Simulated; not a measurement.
# ZnCdSe2: the effect of functional

The system is ZnCdSe2.

```
Cd Se Zn
1.0
     4.15045    0.00000    0.00000
     0.00000    4.15045    0.00000
     0.00000    0.00000    5.96197
Cd Se Zn
1 2 1
Direct
  0.00000 0.00000 0.00000
  0.50000 0.00000 0.27392
  0.00000 0.50000 0.72608
  0.50000 0.50000 0.50000
```

The cell comes from a database or a generator and needn't be the stable form of this composition.

Alike in all runs:

```yaml
Program: an electronic-structure code
Task: band structure
Potentials_or_basis: all-electron LAPW, scalar-relativistic
Cutoff: 280 eV (chosen from the basis error)
Basis_error_allowed: 0.002 eV/atom
k_mesh: 7 × 7 × 5
Occupations: fermi-dirac, width 0.05 eV
Spin: no spin polarisation
```

```tsv
functional	gap on the mesh (eV)	pressure (GPa)	largest force (eV/Å)
LDA	0.52	-3.3	0.07
PBEsol	0.66	-1.2	0.05
r2SCAN	?	?	?
```

Problem. What does the run with functional r2SCAN give?

Solution. gap on the mesh 1.31 eV; pressure -0.1 GPa; largest force 0.01 eV/Å.

Runs at the PBE level aren't shown here.

Wall time of the runs with 4 atoms in the input: PBEsol band structure, 49 s; LDA band structure, 54 s; r2SCAN band structure, 55 s. They ran on 2 threads of Intel Xeon at 2.7 GHz. Each time covers all that its run computed. The hosts were shared, so the times are rough. The program was a development build.
